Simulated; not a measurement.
Input and command of a calculation (plane waves; scalar-relativistic PAW potentials unless the input names others):

```yaml
crystal:
  lattice:
    - [-2.1448646603, 2.1448646603, 2.0180433402]
    - [2.1448646603, -2.1448646603, 2.0180433402]
    - [2.1448646603, 2.1448646603, -2.0180433402]
  atoms:
    - { symbol: Na, position: [0.0, 0.0, 0.0] }
basis:
  ecutwfc: 420
kpoints:
  mp_grid: { grid: [14, 14, 14] }
hamiltonian:
  xc: pbe
scf:
  occupations: { method: gaussian, width: 0.1 }
  mixing: { algorithm: anderson, beta: 0.95, ndim: 1, preconditioner: none }
  max_iter: 80
output:
  forces: true
  eigenvalues: true
  stress: true
```

```bash
dft run input.yaml --threads 1 --pin off --max-ram 2560MiB --backend cpu --events-out ev --progress --plain --runs-dir out
```

Abridged log:
```
Basis set: ecut = 420 eV, 719 PW (Γ), exchange–correlation on 50×50×50 points (8 copies of the dense FFT grid, shifted against one another)
Bands: 9, of which v1, the nominal top of the filled ones, is band 5 counted from 1 (4 counted from 0)
Symmetry: 16 space group operations
k-points: 244 of 2744
SCF iter   1: F=—  HF=-1486.417302 eV  |F-HF|=—  |Δ(HF+E_count)|=         —  Δρ=4.73e-4  dr2=4.53e-5  ethr=1.77e-3  ⟨swp⟩=4.9  Hψ=14033  notcnv=0
SCF iter   2: F=—  HF=-1486.417231 eV  |F-HF|=—  |Δ(HF+E_count)|=   7.06e-5  Δρ=4.38e-4  dr2=2.64e-5  ethr=5.03e-7  ⟨swp⟩=2.2  Hψ=5315  notcnv=0
SCF iter   3: F=—  HF=-1486.417221 eV  |F-HF|=—  |Δ(HF+E_count)|=   1.07e-5  Δρ=3.20e-4  dr2=1.61e-5  ethr=2.93e-7  ⟨swp⟩=2.0  Hψ=3201  notcnv=0
SCF iter   4: F=—  HF=-1486.417215 eV  |F-HF|=—  |Δ(HF+E_count)|=   5.97e-6  Δρ=2.38e-4  dr2=8.94e-6  ethr=1.79e-7  ⟨swp⟩=2.0  Hψ=3201  notcnv=0
SCF iter   5: F=—  HF=-1486.417211 eV  |F-HF|=—  |Δ(HF+E_count)|=   3.32e-6  Δρ=1.78e-4  dr2=4.98e-6  ethr=9.94e-8  ⟨swp⟩=2.0  Hψ=3201  notcnv=0
SCF iter   6: F=—  HF=-1486.417210 eV  |F-HF|=—  |Δ(HF+E_count)|=   1.85e-6  Δρ=1.33e-4  dr2=2.78e-6  ethr=5.54e-8  ⟨swp⟩=2.0  Hψ=3201  notcnv=0
SCF iter   7: F=—  HF=-1486.417209 eV  |F-HF|=—  |Δ(HF+E_count)|=   1.03e-6  Δρ=9.92e-5  dr2=1.55e-6  ethr=3.08e-8  ⟨swp⟩=2.0  Hψ=3201  notcnv=0
SCF iter   8: F=—  HF=-1486.417208 eV  |F-HF|=—  |Δ(HF+E_count)|=   5.76e-7  Δρ=7.40e-5  dr2=8.62e-7  ethr=1.72e-8  ⟨swp⟩=2.0  Hψ=3201  notcnv=0
SCF iter   9: F=—  HF=-1486.417208 eV  |F-HF|=—  |Δ(HF+E_count)|=   3.21e-7  Δρ=5.53e-5  dr2=4.80e-7  ethr=9.58e-9  ⟨swp⟩=2.0  Hψ=3201  notcnv=0
SCF iter  10: F=—  HF=-1486.417208 eV  |F-HF|=—  |Δ(HF+E_count)|=   1.79e-7  Δρ=4.13e-5  dr2=2.68e-7  ethr=5.33e-9  ⟨swp⟩=2.0  Hψ=3201  notcnv=0
SCF iter  11: F=—  HF=-1486.417207 eV  |F-HF|=—  |Δ(HF+E_count)|=   9.90e-8  Δρ=3.08e-5  dr2=1.49e-7  ethr=2.97e-9  ⟨swp⟩=2.0  Hψ=3201  notcnv=0
SCF iter  12: F=-1486.417207 eV  HF=-1486.417207 eV  |F-HF|=1.28e-7  |Δ(HF+E_count)|=   5.55e-8  Δρ=2.30e-5  dr2=8.31e-8  ethr=1.11e-9  ⟨swp⟩=5.8  Hψ=10762  notcnv=0
SCF 1 converged in 12 iterations: F = -1486.417207 eV  dr2 = 8.31e-8
SCF converged after 12 iterations
Stability not checked: this state was not tested for a lower state beside it, because the mixer in use, unlike msr1, does not test its closes by its own steps (another_mixer; see scf.mixing.algorithm and scf.lower_state_search)
Free energy (F): -1486.417207 eV
Harris-Foulkes:  -1486.417207 eV  (|F-HF|=1.28e-7)
Internal energy: -1486.415340 eV  (E = F + TS)
E sigma→0 (E₀):  -1486.416274 eV
Entropy (-TS):   -0.001867 eV (-1.867 meV/atom)
Fermi energy:    1.722717 eV
--- Forces (eV/Å), atoms counted from 1 ---
  atom   1  Na     0.00000000     0.00000000     0.00000000
--- Stress (GPa, compression-positive) ---
       -0.062907       0.000000       0.000000
        0.000000      -0.062907       0.000000
        0.000000       0.000000       0.013445
  P = ⅓ Tr σ = -0.0375 GPa (-0.375 kbar)
```

One setting here is unusual or wrong in general: mixing far too strong (scf.mixing: not typed → {"algorithm": "anderson", "beta": 0.95, "ndim": 1, "preconditioner": "none"}). For this cell it did little harm to the result: the run converged in 12 SCF iterations with an energy at zero smearing within 0.01 meV/atom of the reference's, pressure -0.04 GPa, largest force 0.000 eV/Å, no gap on the mesh. A reference run on usual settings, whose relaxation ended at this geometry, converged, and the end of its own relaxation has pressure -0.04 GPa, largest force 0.000 eV/Å, no gap on the mesh.

Time: 4.4 s on 1 thread of Arm Neoverse V2, on a shared host, peak memory 0.32 GiB.